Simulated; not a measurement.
**TlCl at 1 GPa: from Born charge to LO–TO splitting and polaron coupling**

The calculation used an electronic-structure code, DFT LDA, scalar-relativistic, plane waves, PAW. Cutoff 420 eV, 8×8×8 k-points (Γ-centred), fixed occupations. No spin polarisation. Phonons by linear response, acoustic sum rule imposed.

The cell, relaxed at 1 GPa:
```cif
data_structure
_symmetry_space_group_name_H-M 'P 1'
_symmetry_Int_Tables_number 1
_cell_length_a 4.3357
_cell_length_b 4.3357
_cell_length_c 4.3357
_cell_angle_alpha 60.000
_cell_angle_beta 60.000
_cell_angle_gamma 60.000
_cell_volume 57.63
loop_
_atom_site_label
_atom_site_type_symbol
_atom_site_fract_x
_atom_site_fract_y
_atom_site_fract_z
_atom_site_occupancy
Tl1 Tl 0.00000 0.00000 0.00000 1
Cl1 Cl 0.50000 0.50000 0.50000 1
```

Spin–orbit coupling is left out, which matters for heavy elements.

Linear response gives ν_TO = 99.4 cm⁻¹, Born charges ±1.955 e (positive on Tl) and ε∞ = 5.415. The primitive cell holds 57.631 Å³, and the masses are 204.380 and 35.450 amu.

**Question.** Find ν_LO and the static dielectric constant.

**Answer.** The long-wave field adds a restoring force: ω_LO² − ω_TO² = Z*²e²/(ε_vac ε∞ μV). In these units ν_LO² − ν_TO² = 4.92064×10⁷ Z*²/(μ V ε∞) cm⁻², with μ = m₁m₂/(m₁ + m₂) = 30.210 amu: 19956 cm⁻². So ν_LO = √(99.4² + 19956) = 172.7 cm⁻¹, and the run gives 172.7. Lyddane–Sachs–Teller then gives ε0 = ε∞ (ν_LO/ν_TO)² = 16.36, against 16.36 in the run (it forms both from the same three quantities, so the match checks the arithmetic only). Between ν_TO and ν_LO the dielectric function is negative and an undamped crystal reflects fully: a reststrahlen band from 57.9 to 100.6 μm.

**Question.** What do the Clausius–Mossotti polarisability and the Szigeti charge come to?

**Answer.** With the Lorentz local field, α = (3V/4π)(ε∞ − 1)/(ε∞ + 2) = 8.19 Å³ for the pair, and e_S = 3Z*/(ε∞ + 2) = 0.79 e. The Born charge includes the electrons' response to the dipole's own local field, and e_S takes that enhancement out. The Lorentz field assumes point-like polarisable ions, a poor picture once ε∞ is this large, since the electron clouds then overlap or are shared, so both numbers are formal here.

**Question.** How strongly does a slow electron couple to the LO mode?

**Answer.** For one isotropic parabolic band, Fröhlich's constant is α_F = (1/ε∞ − 1/ε0) √(m* Ry/ħω_LO), with Ry = 13.606 eV, ħω_LO = 21.4 meV and m* in free-electron masses: α_F = 0.1236 × 25.21 × √m* = 3.11 √m*. The band mass isn't part of this run; for m* = 0.1, 0.3 and 1 it gives 0.98, 1.71, 3.11. In weak coupling the polaron lies α_F ħω_LO below the band edge (37 meV at m* = 0.3) with a mass m*(1 + α_F/6); past α_F of about 5 or 6 that expansion fails. A semilocal functional's ε∞ tends to be too large, which taken alone lowers α_F.

This rock-salt form isn't the usual stable structure of the compound.

The LDA phonon run behind this took 52 s of wall time on one thread (processor not recorded). The program was a development build.
